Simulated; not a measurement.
**Structure relaxation of SrHN**

The calculation used DFT PBE, scalar-relativistic, plane waves, PAW.

The start is a database structure of SrHN, space group Pnma (No. 62).

Input of the last, converged step (default PAW datasets):

```yaml
crystal:
  lattice:
    - [7.5270475148, 0.0, 0.0]
    - [0.0, 3.8616569684, 0.0]
    - [0.0, 0.0, 6.107082864]
  atoms:
    - { symbol: Sr, position: [0.3509911549, 0.75, 0.1673399983] }
    - { symbol: Sr, position: [0.8509911549, 0.75, 0.3326600017] }
    - { symbol: Sr, position: [0.1490088451, 0.25, 0.6673399983] }
    - { symbol: Sr, position: [0.6490088451, 0.25, 0.8326600017] }
    - { symbol: H, position: [0.0509786306, 0.25, 0.1124286598] }
    - { symbol: H, position: [0.5509786306, 0.25, 0.3875713402] }
    - { symbol: H, position: [0.4490213694, 0.75, 0.6124286598] }
    - { symbol: H, position: [0.9490213694, 0.75, 0.8875713402] }
    - { symbol: "N", position: [0.1096268069, 0.25, 0.2669620713] }
    - { symbol: "N", position: [0.6096268069, 0.25, 0.2330379287] }
    - { symbol: "N", position: [0.3903731931, 0.75, 0.7669620713] }
    - { symbol: "N", position: [0.8903731931, 0.75, 0.7330379287] }
basis:
  ecutwfc: 420
kpoints:
  mp_grid: { grid: [4, 8, 6] }
hamiltonian:
  xc: pbe
scf:
  occupations: { method: gaussian, width: 0.02 }
output:
  forces: true
  stress: true
  eigenvalues: true
relax:
  adjacent_minimum: "off"
  f_tol: 0.01
  max_steps: 80
  cell: { stress_tol: 0.05 }
```

Launched as:

```bash
dft run input.yaml --threads 1 --pin off --max-ram 2560MiB --backend cpu --events-out ev --progress --plain --runs-dir out
```

It took 72 s on 1 thread of Arm Neoverse V1, with other jobs on the host, peak memory 0.6 GiB.

The program printed at the end:

```
SCF converged after 6 iterations
Free energy (F): -15784.447058 eV
Harris-Foulkes:  -15784.447058 eV  (|F-HF|=1.82e-12)
Internal energy: -15784.447058 eV  (E = F + TS)
E sigma→0 (E₀):  -15784.447058 eV
Fermi energy:    7.508781 eV
--- Per-component energies (eV) ---
  E_band       = -367.467039
  E_kinetic    = 1560.770744
  E_local      = -3446.332251  (includes V_loc(G=0)·N_el)
  E_nonlocal   = 997.045424
  E_hartree    = 883.410083
  E_xc         = -974.218242
  E_vxc        = -1005.947364  (∫ρ·V_xc dr)
  E_paw        = -11288.296974  (= ΣΔE_a)
  E_vpaw       = -239.818892  (= ΣTr[D̂ρ^β])
  E_aug_tail   = -0.004905  (compensation charges beyond the density's cutoff)
  E_ewald      = -3516.820936
  E_smearing   =  0.000000  (= −TS)
  E_closure    = 0.000000  (closes the sum)
  Σ components = -15784.447058   (vs F -15784.447058, Δ=0.00e0)
--- Forces (eV/Å), atoms counted from 1 ---
  atom   1  Sr    -0.00072564     0.00000000    -0.00228896
  atom   2  Sr    -0.00072564     0.00000000     0.00228896
  atom   3  Sr     0.00072564     0.00000000    -0.00228896
  atom   4  Sr     0.00072564     0.00000000     0.00228896
  atom   5  H      0.00209183     0.00000000     0.00612666
  atom   6  H      0.00209183     0.00000000    -0.00612666
  atom   7  H     -0.00209183     0.00000000     0.00612666
  atom   8  H     -0.00209183     0.00000000    -0.00612666
  atom   9  N     -0.00299879     0.00000000    -0.00209736
  atom  10  N     -0.00299879     0.00000000     0.00209736
  atom  11  N      0.00299879     0.00000000    -0.00209736
  atom  12  N      0.00299879     0.00000000     0.00209736
  max |Σ_I F_I| component: 4.34e-19 eV/Å
--- Stress (GPa, compression-positive) ---
       -0.034060       0.000000       0.000000
        0.000000       0.004855       0.000000
        0.000000       0.000000       0.020418
  P = ⅓ Tr σ = -0.0029 GPa (-0.029 kbar)
--- Relaxed structure (1 steps of the walk, 1 accepted, 1 SCFs on fresh bases) ---
  F+E_penalty+E_count = -15784.44705843 eV   max|allowed force component| = 6.127e-3 eV/Å   (the final SCF, on the basis selected at the relaxed cell)
  cell:  # Å, volume = 177.5138 Å³
    - [7.527048, 0.0, 0.0]
    - [0.0, 3.861657, 0.0]
    - [0.0, 0.0, 6.107083]
  atoms:
    - { symbol: Sr, position: [0.350991, 0.750000, 0.167340] }
    - { symbol: Sr, position: [0.850991, 0.750000, 0.332660] }
    - { symbol: Sr, position: [0.149009, 0.250000, 0.667340] }
    - { symbol: Sr, position: [0.649009, 0.250000, 0.832660] }
    - { symbol: H, position: [0.050979, 0.250000, 0.112429] }
    - { symbol: H, position: [0.550979, 0.250000, 0.387571] }
    - { symbol: H, position: [0.449021, 0.750000, 0.612429] }
    - { symbol: H, position: [0.949021, 0.750000, 0.887571] }
    - { symbol: N, position: [0.109627, 0.250000, 0.266962] }
    - { symbol: N, position: [0.609627, 0.250000, 0.233038] }
    - { symbol: N, position: [0.390373, 0.750000, 0.766962] }
    - { symbol: N, position: [0.890373, 0.750000, 0.733038] }
```

Total energies depend on the potentials used, so only differences within one code and one set of settings carry meaning.

The result has space group Pnma (No. 62). Sr has 1 N at 2.46 Å, 4 N at 2.72–2.77 Å, 3 H at 2.79–2.82 Å and 2 H at 2.99 Å (next H at 3.47 Å); around H lie 1 N at 1.04 Å; N is coordinated by 1 H at 1.04 Å.

Against the elements it lies at -0.668 eV/atom. Energies over the elements count from the elements' standard structures at the same level (H₂, N₂ as molecules), with no empirical corrections.

Symmetry constrained the relaxation, so the result can be a saddle point.